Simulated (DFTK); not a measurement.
## CaF2: equation of state with PBEsol

Crystal: CaF2.

```
Ca F
1.0
     3.74957    0.00000    0.00000
     0.00000    3.74957    0.00000
     0.00000    0.00000    3.02289
Ca F
1 2
Cartesian
  0.0000 0.0000 1.5114
  1.8748 0.0000 0.0000
  0.0000 1.8748 0.0000
```

The cell comes from a database or a generator and needn't be the stable form of this composition.

```json
{
 "Program": "DFTK 0.8.2",
 "Task": "equation of state",
 "Functional": "PBEsol",
 "Potentials or basis": "dojo.nc.sr.pbesol.v0_4_1.standard.upf (PBEsol)",
 "Cutoff": "1143 eV",
 "k mesh": "7 × 7 × 9",
 "Occupations": "fermi-dirac, width 0.05 eV",
 "Spin": "no spin polarisation"
}
```

```json
{
  "Equilibrium volume": "13.40 Å³/atom",
  "Bulk modulus at fixed shape and positions": "84 GPa",
  "Pressure derivative of the bulk modulus": "4.6"
}
```

Energy against volume, from the lowest point:
```csv
volume (Å³/atom),energy (meV/atom)
13.317,0.00
13.600,0.58
13.883,4.07
14.167,10.14
14.450,18.52
14.733,28.93
15.017,41.16
```

It took 24 min on 1 thread of Intel(R) Xeon(R) Processor @ 2.70GHz, on a shared host, peak memory 2.3 GiB.

Caveat: the cell was scaled at fixed shape and fractional positions, which overstates the stiffness of a crystal with free parameters, most of all of layers and chains.
